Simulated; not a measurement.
# MoS2: the effect of functional

The system is MoS2.

```xyz
6
Lattice="3.1690 0.0000 0.0000 -1.5845 2.7444 0.0000 0.0000 0.0000 12.3240" Properties=species:S:1:pos:R:3 pbc="T T T"
Mo    1.5845    0.9148    9.2430
Mo    0.0000    1.8296    3.0810
S     1.5845    0.9148    4.6461
S     0.0000    1.8296   10.8081
S     1.5845    0.9148    1.5159
S     0.0000    1.8296    7.6779
```

Alike in all runs:

* Program: an electronic-structure code
* Task: band structure
* Potentials or basis: all-electron LAPW, scalar-relativistic
* Cutoff: 241 eV (chosen from the basis error)
* Basis error allowed: 0.002 eV/atom
* k mesh: 10 × 10 × 3
* Occupations: fermi-dirac, width 0.05 eV
* Spin: no spin polarisation

```csv
functional,gap on the mesh (eV),pressure (GPa),largest force (eV/Å)
PBEsol,0.88,-2.9,0.31
LDA,0.85,-5.6,0.48
r2SCAN,?,?,?
PBE,0.93,2.0,0.06
```

**Question.** What does the run with functional r2SCAN give?

**Answer.** gap on the mesh 1.03 eV; pressure 0.8 GPa; largest force 0.24 eV/Å.

Caveats: this functional lacks dispersion, which binds the layers, so the pressure and a relaxed spacing across them are unreliable (some runs).

A k mesh can miss the band edges.

Wall-clock times with 6 atoms in the input: PBE band structure, 18 s; PBEsol band structure, 22 s; LDA band structure, 22 s; r2SCAN band structure, 24 s. They ran on 4 threads of Intel Xeon Platinum 8259CL (Skylake/Cascade Lake). This isn't a like-for-like benchmark. The hosts were shared, so the times are rough. The program was a development build.
